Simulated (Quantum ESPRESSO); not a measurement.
A run of Quantum ESPRESSO 7.5 is set up as follows.

Contents of pw.in:

```
&CONTROL
  calculation = 'scf'
  prefix = 'pwscf'
  outdir = './tmp'
  pseudo_dir = './pseudo'
  tprnfor = .true.
  tstress = .true.
  disk_io = 'nowf'
/
&SYSTEM
  ibrav = 0
  nat = 2
  ntyp = 2
  ecutwfc = 60
  ecutrho = 440
  nbnd = 20
  occupations = 'smearing'
  smearing = 'fd'
  degauss = 0.00367493
/
&ELECTRONS
  conv_thr = 4d-10
  electron_maxstep = 120
  mixing_beta = 0.5
/
ATOMIC_SPECIES
Hg   200.5920 Hg_ONCV_PBE-1.0.oncvpsp.upf
Se    78.9710 Se_pbe_v1.uspp.F.UPF
CELL_PARAMETERS angstrom
   0.0000000000    2.9046120000    2.9046120000
   2.9046120000    0.0000000000    2.9046120000
   2.9046120000    2.9046120000    0.0000000000
ATOMIC_POSITIONS crystal
Hg    -0.0127560000    0.0059270000    0.0115970000
Se     0.4977170000    0.4954120000    0.5124020000
K_POINTS automatic
8 8 8 0 0 0
```

Potentials or basis: SSSP 1.3 efficiency PBE.

The run is started by

```sh
$ OMP_NUM_THREADS=1 pw.x -in pw.in > pw.out
```

(1) What does it give for the band gap on the k mesh?

(2) What does it give for the pressure?

(3) What does it give for the largest force?

Results:

(1) none (metal or under the smearing width).

(2) -0.6 GPa.

(3) 0.060 eV/Å.

Run time: a run of the PBE single point behind this (2 atoms in its input) needed 7 min (wall time) on one thread of Intel Xeon Platinum 8259CL (Skylake/Cascade Lake). The host was shared with other jobs, which can slow a run.
